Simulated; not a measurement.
Runs of the program on RbCl. Symmetry: Pm-3m, No. 221, cubic system. Conventional cell: a = 3.936 Å, b = 3.936 Å, c = 3.936 Å, α = 90.00°, β = 90.00°, γ = 90.00°. Rb (site symmetry m-3m) has 8 Cl at 3.41 Å as nearest neighbours. Cl (site symmetry m-3m) has 8 Rb at 3.41 Å as nearest neighbours. Measurements of this composition are mostly on another form, of space group No. 225.

| task | level | potentials or basis | spin | cell | k mesh | cutoff (eV) | smearing | atoms under strain | driver | method | eos | other keys | mesh quality | gap on the mesh (eV) | pressure (GPa) |
| --- | --- | --- | --- | --- | --- | --- | --- | --- | --- | --- | --- | --- | --- | --- | --- |
| elastic constants | PBEsol | built-in PAW | SOC, no magnetisation | as given | 4 × 4 × 4 | 420 | fixed | clamped | - | - | - | - | not flagged | 4.77 | -0.7 |
| electron localisation function | LDA | built-in PAW | off | as given | 7 × 7 × 7 | 550 | gaussian 0.025 eV | - | chain | - | - | scf.initial_density.chi_scale = 0; basis.ecutwfc = 550 eV | not flagged | 4.55 | (a) |
| phonons | BPBE+D4 | built-in PAW | off | as given | 2 × 2 × 2 | 420 | tetrahedron | - | chain | fd | - | scf.occupations.width = left out; scf.occupations.method = tetrahedron | coarse | 5.08 | - |
| elastic constants | PBEsol | built-in PAW | SOC, no magnetisation | as given | 4 × 4 × 4 | 420 | fixed | clamped | chain | - | - | - | not flagged | 4.77 | -0.7 |

Task: Estimate the missing entries.

Result: (a) -2.3.

Caveats: some runs use coarse meshes; the PAW data sets come from PBE, with cores solved anew for the run's functional, which leaves a small shift of forces and pressure (some runs); odd divisions of the mesh miss points on the zone boundary, where band edges often lie, so the gap on the mesh can be too wide (some runs); the potentials were made for another functional, which shifts forces and pressure (some runs); the dispersion damping was fitted for another functional or another form of the correction (some runs).

A k mesh can miss the band edges, and rows without SOC leave out spin-orbit coupling on Rb.

The runs don't all hold the same shells in valence.

Timing: 4 timed runs behind this took 1.6 to 13 s of wall time each, on 2 threads of Arm Neoverse V2. Of these: PBEsol elastic-constant run with spin-orbit coupling (2 runs, 2 atoms), 8.1 to 8.8 s each; BPBE+D4 phonon run, 13 s. This isn't a like-for-like benchmark. The hosts were shared, and the program was a development build.
